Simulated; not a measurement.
# TePd: properties at the relaxed cell

An exercise on one series of results from a longer session: the logs are not shown, and one member is left open.

Method: DFT PBE, scalar-relativistic, plane waves, PAW.

1 further run of the same task is left out (set aside as unsound or not needed).

### The system as given

The structure is hexagonal, space group P6_3/mmc (No. 194). Conventional cell: a = 4.215 Å, b = 4.215 Å, c = 5.739 Å, α = 90.00°, β = 90.00°, γ = 120.00°. Around Te (site symmetry -6m2) lie 6 Pd at 2.83 Å. Pd (site symmetry -3m) has 6 Te at 2.83 Å and 2 Pd at 2.87 Å as nearest neighbours.

Structure file:

```cif
data_structure
_symmetry_space_group_name_H-M 'P 1'
_symmetry_Int_Tables_number 1
_cell_length_a 4.2153
_cell_length_b 4.2153
_cell_length_c 5.7395
_cell_angle_alpha 90.000
_cell_angle_beta 90.000
_cell_angle_gamma 120.000
_cell_volume 88.32
loop_
_atom_site_label
_atom_site_type_symbol
_atom_site_fract_x
_atom_site_fract_y
_atom_site_fract_z
_atom_site_occupancy
Te1 Te 0.33333 0.66667 0.25000 1
Te2 Te 0.66667 0.33333 0.75000 1
Pd1 Pd 0.00000 0.00000 0.00000 1
Pd2 Pd 0.00000 0.00000 0.50000 1
```

This cell was relaxed beforehand with the same method: volume 22.08 Å³/atom, gap on the mesh none (metal).

Set-up of the first run:

input.yaml reads:

```yaml
crystal:
  lattice:
    - [4.2152716634, 0.0, 0.0]
    - [-2.1076358317, 3.6505323444, 0.0]
    - [0.0, 0.0, 5.7394626821]
  atoms:
    - { symbol: Te, position: [0.3333333333, 0.6666666667, 0.25] }
    - { symbol: Te, position: [0.6666666667, 0.3333333333, 0.75] }
    - { symbol: Pd, position: [0.0, 0.0, 0.0] }
    - { symbol: Pd, position: [0.0, 0.0, 0.5] }
basis:
  ecutwfc: 420
kpoints:
  mp_grid: { grid: [12, 12, 8] }
hamiltonian:
  xc: pbesol
scf:
  occupations: { method: gaussian, width: 0.1 }
output:
  forces: true
  stress: true
  eigenvalues: true
relax:
  adjacent_minimum: "off"
  f_tol: 0.005
  max_steps: 50
  cell: { stress_tol: 0.05 }
```

Launch:

```sh
$ dft run input.yaml --threads 2 --pin off --max-ram 5120MiB --backend cpu --events-out ev --progress --plain --runs-dir out
```

Among the steps run: Relaxing with PBEsol; The cell under PBE+D3(BJ); The cell under LDA; Relaxing with r2SCAN.

One table of the session follows, with a row left open; its other results are not shown here.

It belongs to the step «One structure, several functionals». 

```
functional  a (Å)  b (Å)  c (Å)  volume (Å³/atom)
       PBE  4.215  4.215  5.739             22.08
    PBEsol  4.157  4.157  5.618             21.02
PBE+D3(BJ)      ?      ?      ?                 ?
       LDA  4.129  4.129  5.566             20.54
    r2SCAN  4.183  4.183  5.739             21.74
```

Estimate the missing values for PBE+D3(BJ).

As computed: a (Å): 4.159; b (Å): 4.159; c (Å): 5.656; volume (Å³/atom): 21.18. In the column «a (Å)» it lies between PBEsol (4.157) and r2SCAN (4.183).

Wall times with 4 atoms in the input, where recorded: LDA cell relaxation, 94 s; PBEsol cell relaxation, 94 s; PBE+D3(BJ) cell relaxation, 1.7 min; r2SCAN cell relaxation, 3.8 min. They ran on 2 threads of Arm Neoverse N1. The times give a sense of scale, and aren't a controlled comparison. The hosts were shared, and the program was a development build.
